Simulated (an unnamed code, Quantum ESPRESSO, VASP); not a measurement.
One calculation of Ra, 3 ways

```
CELL_PARAMETERS angstrom
-2.57400 2.57400 2.57400
2.57400 -2.57400 2.57400
2.57400 2.57400 -2.57400
ATOMIC_POSITIONS crystal
Ra 0.00000 0.00000 0.00000
```

Alike in all runs: task single point; functional PBE; k mesh 7 × 7 × 7; occupations fermi-dirac, width 0.05 eV; no spin polarisation; no spin-orbit coupling. Pressure is positive in compression and, in plane waves, holds the error of the finite cutoff.

```tsv
program and potentials	plane-wave cutoff (eV)	notes	pressure (GPa)
Quantum ESPRESSO, SSSP 1.3 efficiency PBE	1075	20 valence electrons an atom on average	-0.19
VASP, PBE PAW files Ra_sv, 520 eV	520	10 valence electrons an atom on average	?
unnamed code, all-electron LAPW, scalar-relativistic	-	-	0.38
```

Question: Estimate from the other rows what the run with VASP, PBE PAW files Ra_sv, 520 eV gave.

Answer: Pressure 0.37 GPa. The other rows, which needn't bracket it: pressure -0.19 to 0.38.

Cost of the runs:

|  | Quantum ESPRESSO | VASP | unnamed code |
| --- | --- | --- | --- |
| wall time | - | - | 1.1 s |
| run on | 1 thread | 1 core | 1 thread |
| processor | Intel Xeon Platinum 8488C (Sapphire Rapids) | AMD EPYC 7R43 (Zen 3) | Intel Xeon 6975P-C (Granite Rapids) |
| launch command | `OMP_NUM_THREADS=1 pw.x -in pw.in > pw.out` | `mpirun -np 1 vasp_std > vasp.out` | `dft run input.yaml --threads 1 --pin off --max-ram 2560MiB --backend cpu --events-out ev --progress --plain --runs-dir out` |

Each run was timed once on a host shared with other jobs, which can slow it. A run may also have computed things that aren't shown. The unnamed code was a development build. The version of Quantum ESPRESSO was 7.5.
